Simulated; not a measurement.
The system is SiO2.

```xyz
9
Lattice="3.9756 2.2953 2.6165 -3.9756 2.2953 2.6165 0.0000 -4.5906 2.6165" Properties=species:S:1:pos:R:3 pbc="T T T"
Si   -0.8574   -1.4851    3.9248
Si   -0.8574    1.4851    3.9248
Si    1.7148    0.0000    3.9248
O    -1.3237    2.2953    2.6165
O     2.6496   -0.0013    2.6165
O    -1.3259   -2.2940    2.6165
O     0.7574    1.3118    3.9248
O     0.7574   -1.3118    3.9248
O    -1.5148    0.0000    3.9248
```

The cell comes from a database or a generator and needn't be the stable form of this composition.

Program: an electronic-structure code. Alike in all runs: task band structure; potentials or basis built-in PAW; no spin polarisation; cell as given.

Problem. Order these runs on this cell by their band gap on the k mesh, lowest first.
A. level PBEsol; k mesh 5 × 5 × 5; cutoff (eV) 420; smearing fermi-dirac 0.05 eV; points for each segment of the path 10
B. level r2SCAN; k mesh 6 × 6 × 6; cutoff (eV) 500; smearing fixed; level r2scan; run kind scf
C. level HSE06; k mesh 4 × 4 × 4; cutoff (eV) 420; smearing fixed; level hse06; run kind scf
D. level PBE0; k mesh 4 × 4 × 4; cutoff (eV) 420; smearing fixed; level pbe0; run kind scf
E. level LDA; k mesh 5 × 5 × 5; cutoff (eV) 420; smearing fermi-dirac 0.05 eV; points for each segment of the path 10

Solution. E (5.54 eV), A (5.72 eV), B (6.37 eV), C (7.48 eV), D (8.24 eV).

A k mesh can miss the band edges.

Not every run made on this cell is shown here.

Cost: 5 timed runs behind this (inputs of 9 atoms) took 14 to 47 s of wall time each (median 22 s), on 2 to 4 threads of various AMD EPYC, Arm Neoverse and Intel Xeon processors, plus one NVIDIA H100 GPU for 2 of the runs. For example: r2SCAN band structure, 14 s on 2 threads; HSE06 band structure, 47 s on one NVIDIA H100 GPU, with 2 threads. The times give a sense of scale, and aren't a controlled comparison. The hosts were shared, and the program was a development build.
